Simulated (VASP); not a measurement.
## LuP in VASP: convergence with ENCUT

Input of the first run (ENCUT 200 eV); the others differ in this setting and in those tied to it:

The input INCAR:

```
ALGO = Normal ; EDIFF = 1E-6
ENCUT = 200 ; GGA = PE
ISIF = 2 ; ISMEAR = 0
LASPH = T ; LCHARG = F
LREAL = F ; LWAVE = F
NELM = 60 ; PREC = Accurate
SIGMA = 0.02
```

KPOINTS

```
k-points
0
Gamma
  6 6 6
```

POSCAR

```
LuP
1.0
    0.0000000000      2.7618574834      2.7618574834
    2.7618574834      0.0000000000      2.7618574834
    2.7618574834      2.7618574834      0.0000000000
Lu P
1 1
Direct
   -0.0022270000     -0.0015650000      0.0000900000
    0.5059850000      0.4984750000      0.4925120000
```

Potentials or basis: VASP PAW PBE potentials, release 64 (Lu, P).

The run is started by

```console
$ cat potpaw_PBE.64/Lu/POTCAR potpaw_PBE.64/P/POTCAR > POTCAR
$ mpirun -np 1 vasp_std > vasp.out
```

The cell isn't the ideal one: atoms moved at random, drawn with an rms of 0.02 Å.

The cell comes from a database or a generator and needn't be the stable form of this composition.

Hardware: 1 thread of Intel(R) Xeon(R) Platinum 8488C (Sapphire Rapids) (shared host).

| ENCUT | energy less the tightest run, at zero smearing (meV/atom) | largest force (eV/Å) | SCF cycles | CPU time (s) | peak memory (GiB) |
| --- | --- | --- | --- | --- | --- |
| 200 eV | 20.10 | 0.162 | 13 | 16 | 0.14 |
| 250 eV | 2.17 | 0.154 | 12 | 18 | 0.15 |
| 300 eV | 0.14 | 0.154 | 12 | 20 | 0.17 |
| 350 eV | 1.05 | 0.153 | 12 | 20 | 0.18 |
| 400 eV | 1.67 | 0.153 | 12 | 39 | 0.21 |
| 450 eV | 1.11 | 0.153 | 12 | 43 | 0.22 |
| 500 eV | 0.28 | 0.153 | 12 | 41 | 0.23 |
| 600 eV | -0.23 | 0.153 | 12 | 50 | 0.26 |
| 800 eV | 0.00 | 0.153 | 12 | 80 | 0.34 |

Against the tightest run, the energy stays within 1 meV/atom from 500 eV on; the largest force stays within 0.005 eV/Å from 250 eV on. The tightest run that finished is the yardstick and may itself not be fully converged.

The run has no spin-orbit coupling, so splittings on Lu are missing.
